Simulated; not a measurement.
Runs of the program on Cd2SeS. It takes space group P3m1 (No. 156, trigonal). Conventional cell: a = 4.298 Å, b = 4.298 Å, c = 7.008 Å, α = 90.00°, β = 90.00°, γ = 120.00°. Cd (site symmetry 3m) is surrounded by 3 S at 2.60 Å and 1 Se at 2.69 Å. Around Cd (site symmetry 3m) lie 1 S at 2.58 Å and 3 Se at 2.66 Å. Se (site symmetry 3m) is surrounded by 4 Cd at 2.66 to 2.69 Å. S (site symmetry 3m) has 4 Cd at 2.58 to 2.60 Å as nearest neighbours. The cell comes from a database or a generator and needn't be the stable form of this composition.

```csv
task,level,cell,k mesh,points for each segment of the path,mesh quality,gap on the mesh (eV),pressure (GPa),relaxed volume (Å³/atom),largest force (eV/Å)
relaxation of cell and atoms,PBE0,relaxed,4 × 4 × 2,-,coarse,(c),0.0,27.18,-
band structure,PBE0,as given,6 × 6 × 4,4,not flagged,2.24,(a),-,0.02
band structure,HSE06,as given,6 × 6 × 4,4,not flagged,1.62,-1.5,-,0.02
relaxation of cell and atoms,HSE06,relaxed,4 × 4 × 2,-,coarse,(b),0.0,27.25,-
```

Alike in all rows: potentials or basis built-in PAW; no spin polarisation; cutoff (eV) 420; smearing fermi-dirac 0.05 eV.

Question: Fill in the values left out.

Answer: (a) -1.6; (b) 1.70; (c) 2.36.

Caveats: some runs use coarse meshes; the PAW data sets come from PBE, with cores solved anew for the run's functional, which leaves a small shift of forces and pressure; the plane-wave basis is chosen anew once the cell has moved, so the energies of steps on either side of that aren't comparable (some runs); the thresholds are loose for stress (some runs).

A k mesh can miss the band edges, and the runs leave out spin-orbit coupling on Cd, Se.

Wall time of the runs with 4 atoms in the input: PBE0 cell relaxation, 41 s; HSE06 cell relaxation, 49 s; PBE0 band structure, 1.9 min; HSE06 band structure, 2 min. They ran on one NVIDIA H100 GPU, with 2 threads of AMD EPYC 7R13 (Zen 3). The times give a sense of scale, and aren't a controlled comparison. The hosts were shared, so the times are rough. The program was a development build.
